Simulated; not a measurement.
**Ce on a Ba site in BaS: two starts of the same cell (charge +2)**

Computed with a plane-wave PAW code (scalar-relativistic, PAW set soft_2): PBE+U (Ce 5 eV), one run with spin polarisation and one without, 420 eV cutoff, k-mesh 2×2×2 shifted by half a step.

The host crystal:

```
Ba S
1.0
     0.00000    3.21426    3.21426
     3.21426    0.00000    3.21426
     3.21426    3.21426    0.00000
Ba S
1 1
Direct
  0.00000 0.00000 0.00000
  0.50000 0.50000 0.50000
```

The dopant sits at (0.000, 0.000, 0.000) in fractions of that cell, in a supercell of 32 atoms (matrix rows [[1,1,1],[1,-3,1],[1,1,-3]]). The two runs start Ce with different moments and its neighbours at different distances; then the atoms relax.

```tsv
start	starting moment on Ce (μB)	final moment along the start's (μB)	moment of the cell (μB)	4f electrons (Löwdin, with covalent weight)	nearest neighbours (Å)	gap on the mesh (eV)	carrier in a band of the host
first (2.97 to 3.00 Å to the neighbours)	0	0.00	0.00	–	6 S at 2.83 to 2.84	1.06	no
second (2.93 to 2.94 Å to the neighbours)	1	-0.96	0.00	1.1	6 S at 2.98	0.00	yes
```

Question: Which start ends lower?

Answer: The second start, by 0.42 eV for the cell. The first run's moment matches Ce4+ (4f0). A self-consistent run keeps the valence or shell filling that it falls into, so several starts are needed, and a third could lie lower still.

Caveats: a carrier lies in a band of the host or at its edge, so the energy may hold band filling; bands were filled unevenly over the k points at some point of the run; a moment set at the start was lost; open f or d shells may hold a state above the lowest; the supercell is small; one random start near the defect, so other minima are possible; a known weakness of the program can leave open 4f or 5f shells on a higher state.

Run times: 8 of the runs behind this took 0.76 s to 13 min of wall time each (median 56 s), on 8 threads of Arm Neoverse V2. Of these: PBE cell relaxation (2 atoms), 1.3 s; PBE phonon run, 4.9 s; PBE single point (32 atoms), 5.3 s; PBE+U relaxation (4 runs, 32 atoms), 1.8 to 13 min each. Launch command: `dft run input.yaml --threads 8 --pin off --max-ram 16384MiB --backend cpu --events-out ev --progress --plain --runs-dir out`. The times give a sense of scale, and aren't a controlled comparison. The machines were shared, so the times are rough. The program was a development build.
